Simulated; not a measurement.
# A run on TlBF4

```yaml
crystal:
  lattice:
    - [9.07304561, 0.0, 0.0]
    - [0.0, 5.53944352, 0.0]
    - [0.0, 0.0, 7.25345681]
  atoms:
    - { symbol: Tl, position: [0.68532077, 0.25, 0.3370375] }
    - { symbol: Tl, position: [0.31467923, 0.75, 0.6629625] }
    - { symbol: Tl, position: [0.81467923, 0.75, 0.8370375] }
    - { symbol: Tl, position: [0.18532077, 0.25, 0.1629625] }
    - { symbol: B, position: [0.06185813, 0.25, 0.69242434] }
    - { symbol: B, position: [0.56185813, 0.25, 0.80757566] }
    - { symbol: B, position: [0.43814187, 0.75, 0.19242434] }
    - { symbol: B, position: [0.93814187, 0.75, 0.30757566] }
    - { symbol: F, position: [0.42335408, 0.54292589, 0.30559392] }
    - { symbol: F, position: [0.92335408, 0.95707411, 0.19440608] }
    - { symbol: F, position: [0.07664592, 0.45707411, 0.80559392] }
    - { symbol: F, position: [0.57664592, 0.04292589, 0.69440608] }
    - { symbol: F, position: [0.17517537, 0.25, 0.56033641] }
    - { symbol: F, position: [0.82482463, 0.75, 0.43966359] }
    - { symbol: F, position: [0.32482463, 0.75, 0.06033641] }
    - { symbol: F, position: [0.67517537, 0.25, 0.93966359] }
    - { symbol: F, position: [0.92303537, 0.25, 0.60916655] }
    - { symbol: F, position: [0.07696463, 0.75, 0.39083345] }
    - { symbol: F, position: [0.57696463, 0.75, 0.10916655] }
    - { symbol: F, position: [0.42303537, 0.25, 0.89083345] }
    - { symbol: F, position: [0.07664592, 0.04292589, 0.80559392] }
    - { symbol: F, position: [0.92335408, 0.54292589, 0.19440608] }
    - { symbol: F, position: [0.42335408, 0.95707411, 0.30559392] }
    - { symbol: F, position: [0.57664592, 0.45707411, 0.69440608] }
kpoints:
  mp_grid: { grid: [3, 5, 4] }
scf:
  occupations: { method: fermi_dirac, width: 0.02 }
  max_iter: 100
hamiltonian:
  xc: PBE-sol
  pseudopotentials: { kind: paw }
output:
  forces: true
  stress: true
  populations: true
  efg: { quadrupole_moments_barn: { B: 0.04059 }, contact_densities: true }
```

```sh
dft run input.yaml --threads 1 --pin off --max-ram 3072MiB --backend cpu --events-out ev --progress --plain --runs-dir out
```

(1) Does this calculation finish, and if not, why?

## Answers

(1) The program refused the input. The input holds an unknown functional. The program says:

```
Error: YAML parse error: error: line 37 column 7: hamiltonian.xc: unknown variant `PBE-sol`, expected one of `lda`, `lda-pw`, `pw92`, `pbe`, `pbesol`, `rpbe`, `revpbe`, `blyp`, `pbe0`, `revpbe0`, `b3lyp`, `b3lyp5`, `hse06`, `wpbeh`, `hiss`, `lc_wpbe`, `cam_b3lyp`, `hf`, `r2scan`, `r2scanh`, `r2scan0`, `r2scan50`
  --> <input>:37:7
   |
35 |   max_iter: 100
36 | hamiltonian:
37 |   xc: PBE-sol
   |       ^ hamiltonian.xc: unknown variant `PBE-sol`, expected one of `lda`, `lda-pw`, `pw92`, `pbe`, `pbesol`, `rpbe`, `revpbe`, `blyp`, `pbe0`, `revpbe0`, `b3lyp`, `b3lyp5`, `hse06`, `wpbeh`, `hiss`, `lc_wpbe`, `cam_b3lyp`, `hf`, `r2scan`, `r2scanh`, `r2scan0`, `r2scan50`
38 |   pseudopotentials: { kind: paw }
39 | output:
   |
```

Against a sound input the change was `hamiltonian.xc`: pbe → PBE-sol; `scf.max_iter`: not typed → 100.

With the sound settings the run converges and gives V_zz (10²¹ V/m²) Tl -2.60 (η 0.39), B -0.16 (η 0.71), F9 13.69 (η 0.02), F13 14.33 (η 0.01), F17 14.85 (η 0.00); a site carries the number of its first atom in the input. Spin–orbit coupling is left out, which by the program's warning shifts gradients at and beside Tl by some per cent, and by up to a factor of two.
